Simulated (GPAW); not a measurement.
# PbSe (Clausthalite) (Fm-3m) in GPAW: notebook

One crystal, PbSe (Clausthalite), is run at these levels: optPBE-vdW, r2SCAN+D4; tasks: band structure, equation of state.

Program: GPAW 26.7.0. These are calculated values, not measurements. Logs are shortened: lines on timing, memory, paths and dates and some standing lists are left out, and cuts for length are marked. The log counts tension as positive stress, the text compression.

**Experimental background.**

From a printed reference work, monograph, for a bulk crystal of PbSe at 4.2 K: band gap 0.15 eV (direct).

The results are compared with them further down.

### 1 Starting point

Symmetry: Fm-3m, No. 225, cubic system. The conventional cell has a = 6.121 Å, b = 6.121 Å, c = 6.121 Å, α = 90.00°, β = 90.00°, γ = 90.00°. Around Pb (site symmetry m-3m) lie 6 Se at 3.06 Å. Around Se (site symmetry m-3m) lie 6 Pb at 3.06 Å.

### 2 Band structure, optPBE-vdW, spin-orbit coupling, no magnetisation

File run.py:

```python
import numpy as np
from ase.dft.bandgap import bandgap
from ase.io import write
from ase.spacegroup import crystal
from gpaw import GPAW, PW
from gpaw.spinorbit import soc_eigenstates

# Pb 4a
# Se 4b
atoms = crystal(['Pb', 'Se'],
                basis=[[0.0, 0.0, 0.0],
                       [0.5, 0.0, 0.0]],
                spacegroup=225, setting=1,  # Fm-3m
                cellpar=[6.1213, 6.1213, 6.1213, 90.0, 90.0, 90.0],
                primitive_cell=True)

calc = GPAW(mode=PW(600),
            xc={'name': 'optPBE-vdW', 'backend': 'libvdwxc'},
            kpts={'size': (6, 6, 6), 'gamma': True},
            occupations={'name': 'fermi-dirac', 'width': 0.05},
            nbands=19,
            convergence={'density': 1e-05, 'energy': 1e-05},
            maxiter=150,
            txt='gpaw.txt')
atoms.calc = calc
energy = atoms.get_potential_energy()
forces = atoms.get_forces()
calc.write('gs.gpw')
write('result.traj', atoms)
print(f'Energy: {energy:.6f} eV')
print('Forces (eV/A):')
print(forces.round(4))
print('Fermi level:', round(calc.get_fermi_level(), 4), 'eV')
print(f'Gap: {bandgap(calc)[0]:.4f} eV, direct: {bandgap(calc, direct=True)[0]:.4f} eV')

path = atoms.cell.bandpath('GXWKGLUWLK,UX', npoints=60, eps=1e-4)
bs_calc = calc.fixed_density(kpts=path, symmetry='off', nbands=31,
                             convergence={'bands': 'CBM+6.0', 'eigenstates': 1e-6}, txt='bands.txt')
bs = bs_calc.band_structure()
bs.write('bs.json')
print(f'Gap on the path: {bandgap(bs_calc)[0]:.4f} eV')

soc = soc_eigenstates(bs_calc, theta=0, phi=0)
np.savetxt('soc_bands.dat', soc.eigenvalues(), fmt='%.4f')
mesh = soc_eigenstates('gs.gpw', theta=0, phi=0)
np.savetxt('soc_mesh.dat', mesh.eigenvalues(), fmt='%.4f')
print('Fermi level with spin-orbit coupling:', round(mesh.fermi_level, 4), 'eV')
```

Potentials or basis: GPAW PAW data sets (gpaw-data 1.2.1), pw.

Started as:

```bash
$ OMP_NUM_THREADS=1 python run.py
```

gpaw.txt:

```text
__  _  _
 | _ |_)|_||  |
 |__||  | ||/\| - 26.7.0

Input parameters:
  mode=PW(ecut=600.0),
  convergence={'density': 1e-05, 'energy': 1e-05},
  kpts=MonkhorstPack(size=(6, 6, 6), gamma=True),
  maxiter=150,
  nbands=19,
  occupations=Occupations(name='fermi-dirac', width=0.05),
  xc=XC(name='optPBE-vdW', backend='libvdwxc')

Diagonalizing LCAO Hamiltonian
Converting LCAO to pw mode

                Se

       Pb

Atoms  # Å, Bohr magnetons
|   | symbol |        x |        y |        z |    initial magnetic moments |
|---|--------|----------|----------|----------|-----------------------------|
| 0 |     Pb | 0.000000 | 0.000000 | 0.000000 | ( 0.0000,  0.0000,  0.0000) |
| 1 |     Se | 3.060650 | 3.060650 | 3.060650 | ( 0.0000,  0.0000,  0.0000) |

Unit cell  # Å
| periodic |        x |        y |        z |  lengths |    angles |
|----------|----------|----------|----------|----------|-----------|
|      yes | 0.000000 | 3.060650 | 3.060650 | 4.328413 | 60.000000 |
|      yes | 3.060650 | 0.000000 | 3.060650 | 4.328413 | 60.000000 |
|      yes | 3.060650 | 3.060650 | 0.000000 | 4.328413 | 60.000000 |

Number of symmetries: 48
Symmetry operations  # r_c * U_cc + t_c -> r_c
|    | kind |            matrix            |
|----|------|------------------------------|
|  0 |  σ   |  1, 0, 0,  1, 0,-1,  1,-1, 0 |
|  1 |  C2  |  1, 0, 0,  1,-1, 0,  1, 0,-1 |
|  2 |  E   |  1, 0, 0,  0, 1, 0,  0, 0, 1 |
|  3 |  σ   |  1, 0, 0,  0, 0, 1,  0, 1, 0 |
|  4 |  C4  |  1, 0,-1,  1, 0, 0,  1,-1, 0 |
|  5 |  S6  |  1, 0,-1,  1,-1, 0,  1, 0, 0 |
|  6 |  σ   |  1, 0,-1,  0, 1,-1,  0, 0,-1 |
|  7 |  C3  |  1, 0,-1,  0, 0,-1,  0, 1,-1 |
|  8 |  S6  |  1,-1, 0,  1, 0, 0,  1, 0,-1 |
|  9 |  C4  |  1,-1, 0,  1, 0,-1,  1, 0, 0 |
| 10 |  C3  |  1,-1, 0,  0,-1, 1,  0,-1, 0 |
| 11 |  σ   |  1,-1, 0,  0,-1, 0,  0,-1, 1 |
| 12 |  σ   |  0, 1, 0,  1, 0, 0,  0, 0, 1 |
| 13 |  C4  |  0, 1, 0,  0, 1,-1, -1, 1, 0 |
| 14 |  C3  |  0, 1, 0,  0, 0, 1,  1, 0, 0 |
| 15 |  S6  |  0, 1, 0, -1, 1, 0,  0, 1,-1 |
| 16 |  C2  |  0, 1,-1,  1, 0,-1,  0, 0,-1 |
| 17 |  σ   |  0, 1,-1,  0, 1, 0, -1, 1, 0 |
| 18 |  S4  |  0, 1,-1,  0, 0,-1,  1, 0,-1 |
| 19 |  C4  |  0, 1,-1, -1, 1, 0,  0, 1, 0 |
| 20 |  C3  |  0, 0, 1,  1, 0, 0,  0, 1, 0 |
| 21 |  σ   |  0, 0, 1,  0, 1, 0,  1, 0, 0 |
| 22 |  S6  |  0, 0, 1,  0,-1, 1, -1, 0, 1 |
| 23 |  C4  |  0, 0, 1, -1, 0, 1,  0,-1, 1 |
| 24 |  S4  |  0, 0,-1,  1, 0,-1,  0, 1,-1 |
| 25 |  C3  |  0, 0,-1,  0, 1,-1,  1, 0,-1 |
| 26 |  C2  |  0, 0,-1,  0,-1, 0, -1, 0, 0 |
| 27 |  S6  |  0, 0,-1, -1, 0, 0,  0,-1, 0 |
| 28 |  S4  |  0,-1, 1,  1,-1, 0,  0,-1, 0 |
| 29 |  C4  |  0,-1, 1,  0, 0, 1, -1, 0, 1 |
| 30 |  C2  |  0,-1, 1,  0,-1, 0,  1,-1, 0 |
| 31 |  σ   |  0,-1, 1, -1, 0, 1,  0, 0, 1 |
| 32 |  C3  |  0,-1, 0,  1,-1, 0,  0,-1, 1 |
| 33 |  S6  |  0,-1, 0,  0, 0,-1, -1, 0, 0 |
| 34 |  S4  |  0,-1, 0,  0,-1, 1,  1,-1, 0 |
| 35 |  C2  |  0,-1, 0, -1, 0, 0,  0, 0,-1 |
| 36 |  C2  | -1, 1, 0,  0, 1, 0,  0, 1,-1 |
| 37 |  S6  | -1, 1, 0,  0, 1,-1,  0, 1, 0 |
| 38 |  S4  | -1, 1, 0, -1, 0, 1, -1, 0, 0 |
| 39 |  C3  | -1, 1, 0, -1, 0, 0, -1, 0, 1 |
| 40 |  S6  | -1, 0, 1,  0, 0, 1,  0,-1, 1 |
| 41 |  C2  | -1, 0, 1,  0,-1, 1,  0, 0, 1 |
| 42 |  C3  | -1, 0, 1, -1, 1, 0, -1, 0, 0 |
| 43 |  S4  | -1, 0, 1, -1, 0, 0, -1, 1, 0 |
| 44 |  C2  | -1, 0, 0,  0, 0,-1,  0,-1, 0 |
| 45 |  i   | -1, 0, 0,  0,-1, 0,  0, 0,-1 |
| 46 |  σ   | -1, 0, 0, -1, 1, 0, -1, 0, 1 |
| 47 |  C2  | -1, 0, 0, -1, 0, 1, -1, 1, 0 |

BZ-sampling:
  Number of BZ points: 216
  Number of IBZ points: 16

  Monkhorst-Pack size: [6, 6, 6]
  Monkhorst-Pack shift: [0.08333333333333333, 0.08333333333333333, 0.08333333333333333]

K-points  # in reciprocal-cell coordinates
|     |                                coordinates |     weight |
|-----|--------------------------------------------|------------|
|   0 | (  0.00000000,   0.00000000,   0.00000000) | 0.00462963 |
|   1 | (  0.16666667,   0.16666667,   0.00000000) | 0.02777778 |
|   2 | (  0.16666667,   0.16666667,   0.16666667) | 0.03703704 |
|   3 | (  0.33333333,   0.16666667,   0.16666667) | 0.05555556 |
|   4 | (  0.33333333,   0.33333333,  -0.33333333) | 0.05555556 |
|   5 | (  0.33333333,   0.33333333,   0.00000000) | 0.02777778 |
|   6 | (  0.33333333,   0.33333333,   0.16666667) | 0.11111111 |
|   7 | (  0.33333333,   0.33333333,   0.33333333) | 0.03703704 |
|   8 | (  0.50000000,   0.33333333,  -0.33333333) | 0.11111111 |
|   9 | (  0.50000000,   0.33333333,  -0.16666667) | 0.05555556 |
| ... |                                            |            |
|  15 | (  0.50000000,   0.50000000,   0.50000000) | 0.01851852 |

Plane wave coefficients: 1936
Cutoff: 600.0 eV

Spin-components: 1 (collinear spins)
Bands:           19
Projectors:      11
Spin-degeneracy: 2
Datatype:        complex128

Parallelization:
  kpt:    1
  domain: 1
  band:   1

Density:
  Valence electrons: 20.0
  Components: 1
  Grid points: [25 25 25]
  Charge: 0.0  # |e|

Potential:
  Grid points: [25 25 25]

species:
  Pb:
    name:    Lead
    Z:       82.0
    valence: 14
    core:    68
    charge:  0.0  # [|e|]
    compensation charges:
      type: gauss
      rc: 0.38  # [Å]
      lmax: 2
    cutoffs:
      filter: 2.36  # [Å]
      core: 2.43  # [Å]
    projectors
    | kind |    occ | energy [eV] | rcut [Å] |
    |------|--------|-------------|----------|
    |   6s |  2.000 |     -11.969 |    1.259 |
    |   6p |  2.000 |      -3.506 |    1.275 |
    |   5d | 10.000 |     -21.211 |    1.217 |
    |    s |        |      15.243 |    1.259 |
    |    p |        |      23.705 |    1.275 |
    |    d |        |       6.001 |    1.217 |

    Using partial waves for Pb as LCAO basis

  Se:
    name:    Selenium
    Z:       34.0
    valence: 6
    core:    28
    charge:  0.0  # [|e|]
    compensation charges:
      type: gauss
      rc: 0.27  # [Å]
      lmax: 2
    cutoffs:
      filter: 1.77  # [Å]
      core: 2.67  # [Å]
    projectors
    | kind |    occ | energy [eV] | rcut [Å] |
    |------|--------|-------------|----------|
    |   4s |  2.000 |     -17.277 |    0.847 |
    |   4p |  4.000 |      -6.512 |    1.005 |
    |    s |        |       9.935 |    0.847 |
    |    p |        |      20.699 |    1.005 |
    |    d |        |       0.000 |    0.847 |

    Using partial waves for Se as LCAO basis

Reference energy: -633377.995495  # eV

eigensolver:
  PPCG
  Converge bands: occupied
  niter=2

density mixing:
  MSR1-Mixer
  Pratt-step length: 0.05
  Maximum mixing coefficient: 0.75
  Old densities: 10
  SVD Regularization: 0.005
  Good broyden scale: 1.0
  Trust region scale: 1.0
  Backstep threshold: 4.0
  History deletion threshold: 6.0
  Fourier metric: weight=20.0, sigma=0.015

occupation numbers:
  Fermi-Dirac:
    width: 0.0500  # eV

poisson solver:
  ecut: 4800.0  # eV

xc functional:
  name: vdW-optPBE with libvdwxc
  Mode: serial
  Semilocal: GGA_X_OPTPBE_VDW+LDA_C_PW with 2 nearest neighbor stencil
  Corresponding non-local functional: vdW-DF
  Local blocksize: 50 x 50 x 50
  PAW datasets: PBE

convergence criteria:
- Maximum integral of absolute [dens]ity change: 1e-05 electrons / valence electron
- Maximum [total energy] change in last 3 cyles: 1e-05 eV / valence electron
- Maximum integral of absolute [eigenst]ate change: 4e-08 eV^2 / valence electron
maximum number of iterations: 150

SCF iterations
|iter     | |      energy | eigst |  dens |
|---------|-|-------------|-------|-------|
|iter:   1| |  -51.388741 | -0.24 |       |
|iter:   2| |  -51.321314 | -2.07 | -1.20 |
|iter:   3| |  -51.109026 | -1.76 | -1.25 |
|iter:   4| |  -51.111848 | -3.43 | -1.88 |
|iter:   5| |  -51.112895 | -4.05 | -2.25 |
|iter:   6| |  -51.112961 | -5.58 | -3.09 |
|iter:   7| |  -51.112966c| -6.76 | -3.68 |
|iter:   8| |  -51.112966c| -7.86c| -4.43 |
|iter:   9| |  -51.112966c| -8.11c| -5.12c|

Converged in 9 steps
Energy contributions relative to reference atoms: (reference = -633377.995495)

Energy contributions:
  Kinetic:          24.448962
  Coulomb:         -23.679914
  Zero:             -0.453281
  External:          0.000000
  Xc:              -51.428381
  Entropy:          -0.000705
  Spinorbit:         0.000000
  ----------------------------
  Free energy:     -51.113319
  Extrapolated:    -51.112966

dipole moment: (-25.711410, -25.711410, -25.711410)  # |e|*Ang

Fermi level: 6.293
Eigenvalues  # (at kpt = [0.000, 0.000, 0.000])
| band index |      eig [eV] | occ [0-2] |
|------------|---------------|-----------|
|          0 |       -10.913 |     2.000 |
|        ... |               |           |
|          2 |       -10.911 |     2.000 |
|          3 |       -10.911 |     2.000 |
|          4 |       -10.911 |     2.000 |
|          5 |        -7.467 |     2.000 |
|          6 |        -0.126 |     2.000 |
|          7 |         4.219 |     2.000 |
[... 9 lines left out ...]
|         17 |        14.724 |     0.000 |
|         18 |        15.193 |     0.000 |

Gap: 0.300 eV
Transition (v -> c):
  (s=0, k=15, n=9, [0.50, 0.50, 0.50]) -> (s=0, k=15, n=10, [0.50, 0.50, 0.50])
No difference between direct/indirect transitions

Forces  # eV/Ang
|       x |        y |        z |
|---------|----------|----------|
| 0.00000 | -0.00000 | -0.00000 |  # Pb   0
| 0.00000 |  0.00000 |  0.00000 |  # Se   1

# Writing to gs.gpw (mode='')
```

It took 29 s on 1 thread of Intel Xeon Platinum 8375C at 2.90GHz (Ice Lake), shared host; peak memory 0.3 GiB.

What came out:

```yaml
Free_energy: -51.1133 eV
Band_gap_on_the_k_mesh: 0.37 eV, direct
Band_gap_along_the_path: 0.44 eV, direct
```

Levels at the corners of the path, in eV from the valence-band top:
```
point  band 16  band 17  band 18  band 19  band 20  band 21  band 22  band 23  band 24  band 25
    Γ    -2.05    -1.27    -1.27    -1.27    -1.27     3.11     3.11     6.04     6.04     6.04
    X    -4.65    -3.16    -3.16    -2.58    -2.58     4.20     4.20     4.69     4.69     6.71
    W    -4.06    -3.71    -3.71    -0.40    -0.40     2.01     2.01     5.28     5.28     5.51
    K    -4.24    -2.51    -2.51    -1.88    -1.88     3.25     3.25     4.59     4.59     5.89
    Γ    -2.05    -1.27    -1.27    -1.27    -1.27     3.11     3.11     6.04     6.04     6.04
    L    -1.22    -0.98    -0.98     0.00     0.00     0.44     0.44     1.83     1.83     2.83
    U    -4.24    -2.51    -2.51    -1.88    -1.88     3.25     3.25     4.59     4.59     5.89
    W    -4.06    -3.71    -3.71    -0.40    -0.40     2.01     2.01     5.28     5.28     5.51
    L    -1.22    -0.98    -0.98     0.00     0.00     0.44     0.44     1.83     1.83     2.83
    K    -4.24    -2.51    -2.51    -1.88    -1.88     3.25     3.25     4.59     4.59     5.89
    U    -4.24    -2.51    -2.51    -1.88    -1.88     3.25     3.25     4.59     4.59     5.89
    X    -4.65    -3.16    -3.16    -2.58    -2.58     4.20     4.20     4.69     4.69     6.71
```

Caveat: spin-orbit coupling was added after a scalar SCF, so levels and gaps hold it while energy, forces, pressure and moments don't; this program's spin-orbit splittings come out too wide for heavy elements; the PAW data sets were made with another functional, which shifts forces and pressure a little.

### 3 Equation of state, r2SCAN+D4

File run.py:

```python
from ase.calculators.mixing import SumCalculator
from ase.eos import EquationOfState
from ase.io import Trajectory, read
from ase.units import GPa
from dftd4.ase import DFTD4
from gpaw import GPAW, PW

atoms = read('PbSe.xyz')

traj = Trajectory('eos.traj', 'w')
volumes, energies = [], []
for x in [0.94, 0.96, 0.98, 1.0, 1.02, 1.04, 1.06]:
    a = atoms.copy()
    a.set_cell(atoms.cell * x**(1 / 3), scale_atoms=True)
    calc = GPAW(mode=PW(600),
                xc='MGGA_X_R2SCAN+MGGA_C_R2SCAN',
                kpts={'size': (6, 6, 6), 'gamma': True},
                occupations={'name': 'fermi-dirac', 'width': 0.05},
                nbands=19,
                convergence={'density': 1e-05, 'energy': 1e-05},
                maxiter=150,
                txt=f'eos-{x:.2f}.txt')
    a.calc = SumCalculator([calc, DFTD4(method='r2scan')])
    energies.append(a.get_potential_energy())
    volumes.append(a.get_volume())
    p = -a.get_stress()[:3].mean() / GPa
    calc.write(f'eos-{x:.2f}.gpw')
    traj.write(a)
    print(f'{x:.2f} {volumes[-1]:10.4f} A^3 {energies[-1]:14.6f} eV {p:9.3f} GPa', flush=True)

v0, e0, B = EquationOfState(volumes, energies, eos='birchmurnaghan').fit()
print(f'V0 = {v0:.4f} A^3, E0 = {e0:.6f} eV, B0 = {B / GPa:.2f} GPa')
```

File PbSe.xyz:

```xyz
2
Lattice="0.0000000000 3.0606500000 3.0606500000 3.0606500000 0.0000000000 3.0606500000 3.0606500000 3.0606500000 0.0000000000" Properties=species:S:1:pos:R:3 pbc="T T T"
Pb     0.0000000000      0.0000000000      0.0000000000
Se     3.0606500000      3.0606500000      3.0606500000
```

Potentials or basis: GPAW PAW data sets (gpaw-data 1.2.1), pw.

Started as:

```bash
$ OMP_NUM_THREADS=1 python run.py
```

Wall time 3.9 min (1 thread of Intel Xeon Platinum 8375C at 2.90GHz (Ice Lake), shared host); peak memory 0.96 GiB.

Results (log left out):

| Quantity | Value |
| --- | --- |
| Equilibrium volume | 29.02 Å³/atom (rough: see the caveat) |
| Bulk modulus | 50 GPa (rough) |

Energy against volume, from the lowest point:
```
volume (Å³/atom)  energy (meV/atom)
          26.951              27.46
          27.524              13.61
          28.097               4.77
          28.671               0.39
          29.244               0.00
          29.818               3.11
          30.391               8.79
```

Caveat: the PAW data sets were made with another functional, which shifts forces and pressure a little.

### 4 Against experiment

Step 2. Measured gap of PbSe: 0.15 eV (direct; 4.2 K; a printed reference work, monograph). This calculation gives 0.37 eV (+0.22 eV). 2 values of this kind are on record (0.15 to 0.28 eV); this one was drawn at random. The value is that of optPBE-vdW on a finite k mesh, which can miss the band edges, without temperature or zero-point motion.
